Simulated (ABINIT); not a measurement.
Write the native input for ABINIT 10.8.3 (patched build) that does the following.

* Task: single point
* Functional: PBE
* Potentials or basis: JTH PAW PBE v2.0
* Cutoff: 517 eV
* k mesh: 9 × 9 × 9
* Occupations: fermi-dirac, width 0.05 eV
* Spin: no spin polarisation
* Fine-grid cutoff: 1034.03 eV
* Exchange and correlation inside the PAW spheres: full angular mesh (pawxcdev 0, this build's default; the released program takes 1)

Crystal: MgRh.

```xyz
2
Lattice="3.0992 0.0000 0.0000 0.0000 3.0992 0.0000 0.0000 0.0000 3.0992" Properties=species:S:1:pos:R:3 pbc="T T T"
Rh    1.5267    1.6441    1.5722
Mg    0.0273    0.0570   -0.0002
```

The cell isn't the ideal one: atoms moved at random, drawn with an rms of 0.05 Å.

These files were run (other wordings do the same):

run.abi

```
pp_dirpath "./"
pseudos "Rh.GGA_PBE-JTH.xml, Mg.GGA_PBE-JTH.xml"

acell 3*1.0 Angstrom
rprim
     3.0992000000     0.0000000000     0.0000000000
     0.0000000000     3.0992000000     0.0000000000
     0.0000000000     0.0000000000     3.0992000000
ntypat 2
znucl 45 12
natom 2
typat 1 2
xred
     0.4925980000     0.5305000000     0.5073000000
     0.0088010000     0.0184040000    -0.0000710000
chkprim 0
chksymtnons 0
tolsym 1.0e-6

ecut 517.016339 eV
pawecutdg 38.0

kptopt 1
ngkpt 9 9 9
nshiftk 1
shiftk 0.0 0.0 0.0

ixc 11

nband 18
occopt 3
tsmear 0.00183747

nstep 100
tolvrs 1.0e-9

iomode 3
prtwf 0
prtden 0
prteig 0
prtebands 0
enunit 1
```

Potentials or basis: JTH PAW PBE v2.0.

Run with:

```bash
$ abinit run.abi > log 2>&1
```

It gave:

| Property | Result |
| --- | --- |
| Pressure | 2.5 GPa |
| Largest force | 0.393 eV/Å |
| Band gap on the k mesh | none (metal or under the smearing width) |
| Valence electrons inside the program's atomic spheres | Rh 14.95; Mg 8.31 |

Run time: 2.1 min on 1 thread of Intel(R) Xeon(R) Platinum 8375C CPU @ 2.90GHz (Ice Lake), on a shared host, peak memory 0.25 GiB.
